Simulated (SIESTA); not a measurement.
Crystal: TlI.

```
Tl I
1.0
     4.19800    0.00000    0.00000
     0.00000    4.19800    0.00000
     0.00000    0.00000    4.19800
Tl I
1 1
Direct
  0.00000 0.00000 0.00000
  0.50000 0.50000 0.50000
```

| Property | Result |
| --- | --- |
| Program | SIESTA 5.4.2 |
| Task | single point |
| Functional | PBE |
| Potentials or basis | PseudoDojo 0.4 standard (PBE files) |
| Basis | DZP (energy shift 0.002 Ry; radii capped at 9.5 bohr) |
| Grid cutoff | 500 Ry |
| Energy shift | 0.002 Ry |
| k mesh | 6 × 6 × 6 |
| Occupations | fermi-dirac, width 0.05 eV |
| Spin | no spin polarisation |

On this cell: pressure 1.4 GPa; largest force zero by symmetry; band gap on the k mesh 1.62 eV, indirect (least direct gap 2.05 eV).

The same run follows on a disturbed copy (atoms moved at random, drawn with an rms of 0.05 Å):

```
Tl I
1.0
     4.19800    0.00000    0.00000
     0.00000    4.19800    0.00000
     0.00000    0.00000    4.19800
Tl I
1 1
Direct
  0.99900 0.99330 0.00599
  0.49893 0.50474 0.49473
```

**Question.** What changes?

**Answer.** The energy moves by +0.6 meV/atom; pressure 1.4 GPa; largest force 0.035 eV/Å; band gap on the k mesh 1.62 eV, indirect (least direct gap 2.06 eV).

Forces on the atoms (eV/Å):
```
Tl   0.000  0.025 -0.024
I    0.000 -0.024  0.024
```

Caveats: semicore shells carry a single zeta, which can move pressures by several GPa and volumes by a few percent; spin-orbit coupling is left out, which as a rule narrows the gap of such compounds by several tenths of an eV; the basis of atomic orbitals isn't converged, which shifts pressures, moduli and gaps.

A k mesh can miss the band edges.

Of two timed runs behind this (PBE single point; inputs of 2 atoms), the shorter needed 34 s of wall time and the longer 36 s, on one thread of Arm Neoverse V1. Launch command: `siesta TlI.fdf > TlI.out 2>&1`. The hosts were shared with other jobs, which can slow a run.
